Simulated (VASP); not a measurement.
# TlCl (Fm-3m) in VASP: notebook, part 2 of 2

VASP 6.6.1.

## (4) Relaxation of cell and atoms, r2SCAN

POSCAR

```
TlCl
1.0
    0.0000000000      3.2195507644      3.2195507644
    3.2195507644      0.0000000000      3.2195507644
    3.2195507644      3.2195507644      0.0000000000
Tl Cl
1 1
Direct
    0.0000000000      0.0000000000      0.0000000000
    0.5000000000      0.5000000000      0.5000000000
```

INCAR.step1

```
PREC     = Accurate       # precision mode
ENCUT    = 600            # plane-wave cutoff, eV
ISMEAR   = 0              # smearing method
SIGMA    = 0.02           # smearing width, eV
LREAL    = False          # projectors in reciprocal space
LASPH    = True           # aspherical terms in the spheres
NELM     = 80             # most SCF steps
GGA      = PE             # functional
ALGO     = Normal         # electronic algorithm
EDIFF    = 1E-4           # SCF threshold, eV
LWAVE    = True           # write WAVECAR
LCHARG   = False          # write CHGCAR
```

INCAR.step2

```
PREC     = Accurate       # precision mode
ENCUT    = 600            # plane-wave cutoff, eV
EDIFF    = 1E-7           # SCF threshold, eV
ISMEAR   = 0              # smearing method
SIGMA    = 0.02           # smearing width, eV
LREAL    = False          # projectors in reciprocal space
LASPH    = True           # aspherical terms in the spheres
NELM     = 80             # most SCF steps
ALGO     = Normal         # electronic algorithm
ISIF     = 3              # what is computed and relaxed
LWAVE    = False          # write WAVECAR
LCHARG   = False          # write CHGCAR
METAGGA  = R2SCAN         # meta-GGA
LMIXTAU  = True         
IBRION   = 2              # ionic algorithm
NSW      = 100            # ionic steps
EDIFFG   = -0.005         # ionic threshold
ISTART   = 1
```

KPOINTS

```
regular mesh
0
Gamma
  6 6 6
```

Potentials or basis: VASP PAW PBE potentials, release 64 (Tl_d, Cl).

Command:

```
$ cat potpaw_PBE.64/Tl_d/POTCAR potpaw_PBE.64/Cl/POTCAR > POTCAR
$ cp INCAR.step1 INCAR
$ mpirun -np 1 vasp_std > vasp.out
$ cp INCAR.step2 INCAR
$ mpirun -np 1 vasp_std > vasp.out
```

OUTCAR:

```text
PREC = Accurate
   ENCUT = 600
   EDIFF = 1E-7
   ISMEAR = 0
   LREAL = False
   LASPH = True
   NELM = 80
   ISIF = 3
   METAGGA = R2SCAN
   IBRION = 2
   NSW = 100
   EDIFFG = -0.005
   ISTART = 1

 ion  position               nearest neighbor table
   1  0.000  0.000  0.000-   2 3.22   2 3.22   2 3.22   2 3.22   2 3.22   2 3.22
   2  0.500  0.500  0.500-   1 3.22   1 3.22   1 3.22   1 3.22   1 3.22   1 3.22

  LATTYP: Found a face centered cubic cell.
 ALAT       =     6.4391015288

  Lattice vectors:

 A1 = (   0.0000000000,   3.2195507644,   3.2195507644)
 A2 = (   3.2195507644,   0.0000000000,   3.2195507644)
 A3 = (   3.2195507644,   3.2195507644,   0.0000000000)

Analysis of symmetry for initial positions (statically):
=====================================================================
 Subroutine PRICEL returns:
 Original cell was already a primitive cell.

 Routine SETGRP: Setting up the symmetry group for a
 face centered cubic supercell.

 Subroutine GETGRP returns: Found 48 space group operations
 (whereof 48 operations were pure point group operations)
 out of a pool of 48 trial point group operations.

The static configuration has the point symmetry O_h .

Analysis of symmetry for dynamics (positions and initial velocities):
=====================================================================
 Subroutine PRICEL returns:
 Original cell was already a primitive cell.

 Routine SETGRP: Setting up the symmetry group for a
 face centered cubic supercell.

 Subroutine GETGRP returns: Found 48 space group operations
 (whereof 48 operations were pure point group operations)
 out of a pool of 48 trial point group operations.

The dynamic configuration has the point symmetry O_h .

 Subroutine INISYM returns: Found 48 space group operations
 (whereof 48 operations are pure point group operations),
 and found     1 'primitive' translations
[... 165 lines left out ...]
  ---------------------------------------------------
  free  energy   TOTEN  =       -61.5401363099 eV

  energy  without entropy=      -61.5401363099  energy(sigma->0) =      -61.54013631

--------------------------------------- Ionic step        2  -------------------------------------------

 number of electron      20.0000001 magnetization

 Free energy of the ion-electron system (eV)
  ---------------------------------------------------
  ext. energy  EPLUGINS =         0.00000000
  ---------------------------------------------------
  free energy    TOTEN  =       -61.54015424 eV

  energy without entropy =      -61.54015424  energy(sigma->0) =      -61.54015424

 E-fermi :   1.4214     XC(G=0):  -8.6998

 val. band max:        1.3199763834   @ k =   0.5000   0.0000   0.0000
 cond. band min:       4.0479793705   @ k =   0.5000   0.0000   0.0000
 fundamental gap:      2.7280029871
 Fermi energy:         1.4213937375

 k-point     1 :       0.0000    0.0000    0.0000
  band No.  band energies     occupation
      1     -13.1757      2.00000
      2      -8.7813      2.00000
      3      -8.7813      2.00000
      4      -8.7813      2.00000
      5      -8.7497      2.00000
      6      -8.7497      2.00000
      7      -2.6425      2.00000
      8      -0.6283      2.00000
      9      -0.6283      2.00000
     10      -0.6283      2.00000
     11       8.7219      0.00000
     12       8.7219      0.00000
     13       8.7219      0.00000
     14      10.7491      0.00000
[... 241 lines left out ...]
      1     -13.0218      2.00000
      2      -8.7875      2.00000
      3      -8.7497      2.00000
      4      -8.7473      2.00000
      5      -8.7254      2.00000
      6      -8.6559      2.00000
      7      -2.7287      2.00000
      8      -1.6459      2.00000
      9      -1.2665      2.00000
     10       0.0183      2.00000
     11       6.6091      0.00000
     12       6.6374      0.00000
     13       6.9177      0.00000
     14      10.2155      0.00000

------------------------ aborting loop because EDIFF is reached ----------------------------------------

  FORCE on cell =-STRESS in cart. coord.  units (eV):
  Direction    XX          YY          ZZ          XY          YZ          ZX
  --------------------------------------------------------------------------------------
  -------------------------------------------------------------------------------------
  Total       -0.0040652     -0.0040652     -0.0040652     -0.0000000      0.0000000     -0.0000000
  in kB       -0.0977207     -0.0977207     -0.0977207     -0.0000000      0.0000000     -0.0000000
  external PRESSURE =      -0.0977207 kB  Pullay stress =       0.0000000 kB

 VOLUME and BASIS-vectors are now :
 -----------------------------------------------------------------------------
  energy-cutoff  :      600.00
  volume of cell :       66.65
      direct lattice vectors                 reciprocal lattice vectors
    -0.000000000  3.218042723  3.218042723    -0.155373947  0.155373947  0.155373947
     3.218042723 -0.000000000  3.218042723     0.155373947 -0.155373947  0.155373947
     3.218042723  3.218042723  0.000000000     0.155373947  0.155373947 -0.155373947

 POSITION                                       TOTAL-FORCE (eV/Angst)
 -----------------------------------------------------------------------------------
      6.43609      6.43609      6.43609        -0.000000     -0.000000     -0.000000
      3.21804      3.21804      3.21804         0.000000      0.000000      0.000000
 -----------------------------------------------------------------------------------
    total drift:                                0.000000      0.000000      0.000000

  FREE ENERGIE OF THE ION-ELECTRON SYSTEM (eV)
  ---------------------------------------------------
  free  energy   TOTEN  =       -61.5401542378 eV

  energy  without entropy=      -61.5401542378  energy(sigma->0) =      -61.54015424

 reached required accuracy - stopping structural energy minimisation
```

OUTCAR.step1:

```text
PREC = Accurate
   ENCUT = 600
   ISMEAR = 0
   LREAL = False
   LASPH = True
[... 483 lines left out ...]
      0.00000      0.00000      0.00000         0.000000      0.000000      0.000000
      3.21955      3.21955      3.21955         0.000000      0.000000     -0.000000
 -----------------------------------------------------------------------------------
    total drift:                                0.000000      0.000000      0.000000

  FREE ENERGIE OF THE ION-ELECTRON SYSTEM (eV)
  ---------------------------------------------------
  free  energy   TOTEN  =        -6.1027094626 eV

  energy  without entropy=       -6.1027094626  energy(sigma->0) =       -6.10270946
```

OSZICAR.step1:

```text
N       E                     dE             d eps       ncg     rms          rms(c)
DAV:   1     0.107673896954E+03    0.10767E+03   -0.10319E+04   456   0.136E+03
DAV:   2    -0.156084712101E+01   -0.10923E+03   -0.10709E+03   568   0.267E+02
DAV:   3    -0.644093323514E+01   -0.48801E+01   -0.48734E+01   484   0.507E+01
DAV:   4    -0.648334932146E+01   -0.42416E-01   -0.42414E-01   526   0.563E+00
DAV:   5    -0.648400043105E+01   -0.65111E-03   -0.65111E-03   538   0.672E-01    0.336E+00
DAV:   6    -0.611022890141E+01    0.37377E+00   -0.85009E-01   472   0.500E+00    0.211E+00
DAV:   7    -0.609653269579E+01    0.13696E-01   -0.17534E-01   460   0.201E+00    0.123E+00
DAV:   8    -0.610283414941E+01   -0.63015E-02   -0.25494E-02   466   0.123E+00    0.262E-01
DAV:   9    -0.610230961790E+01    0.52453E-03   -0.71770E-03   490   0.467E-01    0.825E-02
DAV:  10    -0.610265959243E+01   -0.34997E-03   -0.10197E-03   460   0.189E-01    0.155E-02
DAV:  11    -0.610270946262E+01   -0.49870E-04   -0.15955E-04   480   0.752E-02
   1 F= -.61027095E+01 E0= -.61027095E+01  d E =-.309189E-18
```

Wall time 57 s (1 thread of Intel Xeon 6975P-C (Granite Rapids), shared host); peak memory 0.24 GiB.

What came out:

```
Free energy                            : -61.5402 eV
Relaxed volume                         : 33.33 Å³/atom
Relaxed cell                           : a = 4.551 Å, b = 4.551 Å, c = 4.551 Å, α = 60.00°, β = 60.00°, γ = 60.00°
Space group after relaxing (to 0.05 Å) : Fm-3m (No. 225)
Energy gained by relaxing              : 0.0 meV/atom
Ionic steps                            : 2
Pressure after relaxing                : 0.0 GPa
Band gap on the k mesh                 : 2.73 eV, direct
```

Final structure:
```
Tl Cl
1.0
     0.00000    3.21804    3.21804
     3.21804    0.00000    3.21804
     3.21804    3.21804    0.00000
Tl Cl
1 1
Direct
  0.00000 0.00000 0.00000
  0.50000 0.50000 0.50000
```

Caveat: the PAW data sets were made with another functional, which shifts forces and pressure a little; spin-orbit coupling is left out, which as a rule narrows the gap of such compounds by several tenths of an eV. r2SCAN opens gaps a little over a GGA but as a rule still falls short of measured ones.

## (5) The runs side by side

```csv
task,cell,cutoff (eV),smearing,gap on the mesh (eV),pressure (GPa)
single point,as given,520,gaussian 0.05 eV,2.73,-0.1
single point,as given,520,gaussian 0.02 eV,2.73,-0.1
relaxation of cell and atoms,relaxed,600,gaussian 0.02 eV,2.73,0.0
```

Alike in all rows: level r2SCAN; potentials or basis VASP PAW PBE potentials, release 64 (Tl_d, Cl); no spin polarisation; k mesh 6 × 6 × 6.

Caveats: the PAW data sets were made with another functional, which shifts forces and pressure a little; spin-orbit coupling is left out, which as a rule narrows the gap of such compounds by several tenths of an eV.

Absolute energies hang on the potentials; compare differences alone.
